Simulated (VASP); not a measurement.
A run of VASP 6.6.1:

File INCAR:

```
SYSTEM = MgIn2S4
PREC     = Accurate       ! precision mode
ENCUT    = 520            ! plane-wave cutoff, eV
EDIFF    = 1E-8           ! SCF threshold, eV
ISMEAR   = 0              ! smearing method
SIGMA    = 0.01           ! smearing width, eV
LREAL    = .False.        ! projectors in reciprocal space
LASPH    = .True.         ! aspherical terms in the spheres
NELM     = 100            ! most SCF steps
ALGO     = Fast           ! electronic algorithm
ISIF     = 2              ! what is computed and relaxed
LWAVE    = .False.        ! write WAVECAR
LCHARG   = .False.        ! write CHGCAR
GGA      = PE             ! functional
LEFG     = .True.       
NBANDS   = 65             ! bands
```

KPOINTS

```
regular mesh
0
Gamma
  3 3 3
  0 0 0
```

POSCAR

```
MgIn2S4
1.0
    0.0000000000      5.3435000000      5.3435000000
    5.3435000000      0.0000000000      5.3435000000
    5.3435000000      5.3435000000      0.0000000000
Mg In S
2 4 8
Direct
    0.0000000000      0.0000000000      0.0000000000
    0.2500000000      0.2500000000      0.2500000000
    0.6250000000      0.6250000000      0.6250000000
    0.1250000000      0.6250000000      0.6250000000
    0.6250000000      0.6250000000      0.1250000000
    0.6250000000      0.1250000000      0.6250000000
    0.3811696868      0.3811696868      0.3811696868
    0.3935090603      0.8688303132      0.8688303132
    0.3811696868      0.3811696868      0.8564909397
    0.8688303132      0.3935090603      0.8688303132
    0.8564909397      0.3811696868      0.3811696868
    0.8688303132      0.8688303132      0.8688303132
    0.3811696868      0.8564909397      0.3811696868
    0.8688303132      0.8688303132      0.3935090603
```

Potentials or basis: VASP PAW PBE potentials, release 64 (Mg, In_d, S).

Run with:

```sh
$ cat potpaw_PBE.64/Mg/POTCAR potpaw_PBE.64/In_d/POTCAR potpaw_PBE.64/S/POTCAR > POTCAR
$ mpirun -np 1 vasp_std > vasp.out
```

Hardware: 1 thread of Intel(R) Xeon(R) Platinum 8488C (Sapphire Rapids), with other jobs on the host.

Problem. Estimate the wall time of this run.

Solution. Wall time 3 min on 1 thread of Intel(R) Xeon(R) Platinum 8488C (Sapphire Rapids), on a shared host, peak memory 0.46 GiB. Counts: scf iterations 30, k points 4.
